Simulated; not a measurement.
YbNi2:

```
CELL_PARAMETERS angstrom
0.00000 3.54950 3.54950
3.54950 0.00000 3.54950
3.54950 3.54950 0.00000
ATOMIC_POSITIONS crystal
Yb 0.75000 0.75000 0.75000
Yb 0.50000 0.50000 0.50000
Ni 0.12500 0.62500 0.12500
Ni 0.12500 0.12500 0.62500
Ni 0.62500 0.12500 0.12500
Ni 0.12500 0.12500 0.12500
```

Base run:

| Quantity | Value |
| --- | --- |
| Program | unnamed code |
| Functional | PBE |
| Potentials or basis | built-in PAW |
| Cutoff | 500 eV |
| Density cutoff | 2000 eV |
| k mesh | 7 × 7 × 7 |
| Occupations | fermi-dirac, width 0.05 eV |
| Spin | collinear spin, ferromagnetic start |
| Starting moments | [1.0, 1.0, 1.0, 1.0, 1.0, 1.0] μB |

Its results: band gap on the k mesh none (metal or under the smearing width); pressure 2.0 GPa; net moment 0.00 μB per cell.

**Question.** The run is repeated on the same cell with these changes: functional from PBE to exchange-only PBE; cutoff from 500 eV to 420 eV (not typed: the program's choice for these potentials). What comes out?

**Answer.** Band gap on the k mesh none (metal or under the smearing width); pressure 19.4 GPa; net moment 0.56 μB per cell; site moments Yb +0.10; Ni +0.11 μB.

Caveats: spin-orbit coupling is left out, which moves the levels of the heavy elements; without U or exact exchange the f levels are misplaced, which can close gaps and shift moments and volumes; the starting moments weren't kept; so large a pressure means that the cell lies far from this level's equilibrium, or that cutoff or potentials fall short (some runs); the PAW data sets come from PBE, with cores solved anew for the run's functional, which leaves a small shift of forces and pressure (some runs).

Of two timed runs behind this (inputs of 6 atoms), the shorter needed 41 s of wall time and the longer 56 s, on 2 threads of Arm Neoverse V2. For example: PBE single point, 41 s. Launch command: `dft run input.yaml --threads 2 --pin off --max-ram 5120MiB --backend cpu --events-out ev --progress --plain --runs-dir out`. The hosts were shared, so the times are rough. The program was a development build.
